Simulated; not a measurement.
A plane-wave DFT run (scalar-relativistic PAW potentials unless the input names others): input and command.

```yaml
crystal:
  lattice:
    - [2.3863924753, -4.1334403654, 0.0]
    - [2.3863924753, 4.1334403654, 0.0]
    - [0.0, 0.0, 7.8477954163]
  atoms:
    - { symbol: In, position: [0.3333192138, 0.6666807862, 0.487691903] }
    - { symbol: In, position: [0.6666807862, 0.3333192138, 0.987691903] }
    - { symbol: Sb, position: [0.3333473753, 0.6666526247, 0.862308097] }
    - { symbol: Sb, position: [0.6666526247, 0.3333473753, 0.362308097] }
basis:
  ecutwfc: 420
kpoints:
  mp_grid: { grid: [10, 10, 6] }
hamiltonian:
  xc: pbe
  hubbard: { sites: [{ species: Sb, l: f, u_eff: 4.0 }] }
scf:
  occupations: { method: gaussian, width: 0.1 }
  max_iter: 50
output:
  forces: true
  eigenvalues: true
  stress: true
```

```bash
dft run input.yaml --threads 1 --pin off --max-ram 2560MiB --backend cpu --events-out ev --progress --plain --runs-dir out
```

Q: Will this input run?

A: The program refuses it, because of a U on a shell that isn't there (hamiltonian.hubbard: not typed → {"sites": [{"species": "Sb", "l": "f", "u_eff": 4.0}]}). Without that key it is accepted.

Abridged log:
```
Error: inconsistent input (hamiltonian.hubbard.sites[].l, hamiltonian.hubbard.sites[].shell): the file of Sb doesn't list 4f, and it can't be added: PBE doesn't bind the shell 4f of the free atom, whose level lies at +1.08 eV. Type an atom or ion with it (hamiltonian.pseudopotentials.projection_atoms), take another file or name another shell
```